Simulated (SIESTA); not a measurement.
In3Cu:

```xyz
8
Lattice="7.0476 0.0000 0.0000 -3.5238 6.1034 0.0000 0.0000 0.0000 4.4288" Properties=species:S:1:pos:R:3 pbc="T T T"
In    0.0000    2.2033    1.1072
In   -1.6157    5.0018    1.1072
In    1.6157    5.0018    1.1072
In    3.5238    3.9001    3.3216
In    5.1395    1.1016    3.3216
In    1.9081    1.1016    3.3216
Cu    0.0000    4.0689    3.3216
Cu    3.5238    2.0345    1.1072
```

The cell comes from a database or a generator and needn't be the stable form of this composition.

| Property | Result |
| --- | --- |
| Program | SIESTA 5.4.2 |
| Task | single point |
| Functional | PBE |
| Potentials or basis | PseudoDojo 0.4 standard (PBE files) |
| Basis | DZP (energy shift 0.003 Ry; two zetas on semicore shells) |
| Grid cutoff | 800 Ry |
| Energy shift | 0.003 Ry |
| k mesh | 5 × 5 × 6 |
| Occupations | fermi-dirac, width 0.05 eV |
| Spin | no spin polarisation |

On this cell: pressure -0.4 GPa; largest force 0.034 eV/Å; band gap on the k mesh none (metal or under the smearing width).

The same run follows on a disturbed copy (atoms moved at random, drawn with an rms of 0.05 Å):

```
In Cu
1.0
     7.04762    0.00000    0.00000
    -3.52381    6.10342    0.00000
     0.00000    0.00000    4.42876
In Cu
6 2
Direct
  0.17771 0.35564 0.26069
  0.18946 0.82814 0.24775
  0.63345 0.81823 0.25136
  0.81930 0.64696 0.76126
  0.81639 0.18088 0.73700
  0.35551 0.17824 0.74686
  0.32521 0.65532 0.75328
  0.66282 0.34068 0.25359
```

Task: What does the disturbed cell give?

Result: The energy (extrapolated to zero smearing) moves by +4.0 meV/atom; pressure -0.4 GPa; largest force 0.286 eV/Å; band gap on the k mesh none (metal or under the smearing width).

Forces in eV/Å, atoms in the order of the input:
```
In  -0.054  0.117 -0.255
In  -0.016 -0.179  0.078
In   0.004 -0.046 -0.011
In   0.070 -0.123 -0.145
In  -0.103  0.087  0.249
In   0.115  0.137  0.118
Cu  -0.004  0.011  0.017
Cu  -0.012 -0.004 -0.054
```

Stress tensor (GPa, compression positive):
```
 0.26 -0.06 -0.05
-0.06  0.07  0.04
-0.05  0.04 -1.48
```

Caveats: short orbitals over semicore shells can move pressures by several GPa; the basis of atomic orbitals isn't converged, which shifts pressures, moduli and gaps.

Of two timed runs behind this (PBE single point; inputs of 8 atoms), the shorter took 8.2 min of wall time and the longer 8.5 min, on one thread of Arm Neoverse V2. Launch command of the longer: `siesta In3Cu.fdf > In3Cu.out 2>&1`. The hosts were shared, so the times are rough.
